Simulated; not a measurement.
**AgI: the effect of functional**

The system is AgI.

```
I Ag
1.0
     0.00000    3.23650    3.23650
     3.23650    0.00000    3.23650
     3.23650    3.23650    0.00000
I Ag
1 1
Direct
  0.75000 0.75000 0.75000
  0.00000 0.00000 0.00000
```

Measurements of this composition are mostly on another form, of space group No. 229.

Alike in all runs:

- Program: an electronic-structure code
- Task: single point
- Potentials or basis: all-electron PAW datasets made for the crystal
- k mesh: 6 × 6 × 6
- Occupations: fermi-dirac, width 0.05 eV
- Spin: no spin polarisation

```tsv
functional	cutoff	gap on the mesh (eV)	pressure (GPa)
PBE	240 eV (chosen from the basis error)	1.34	2.3
HSE06	290 eV (chosen from the basis error)	?	?
PBE0	290 eV (chosen from the basis error)	3.15	2.0
```

Q: What does the run with functional HSE06 give?

A: gap on the mesh 2.49 eV; pressure 2.1 GPa.

Caveats: spin-orbit coupling is left out, which moves the levels of the heavy elements.

The runs don't all hold the same shells in valence.

Wall-clock times with 2 atoms in the input: PBE single point, 7.2 s; PBE0 single point, 13 min; HSE06 single point, 14 min. They ran on one thread of Intel Xeon at 2.7 GHz. Each time covers all that its run computed. The hosts were shared with other jobs. The program was a development build.
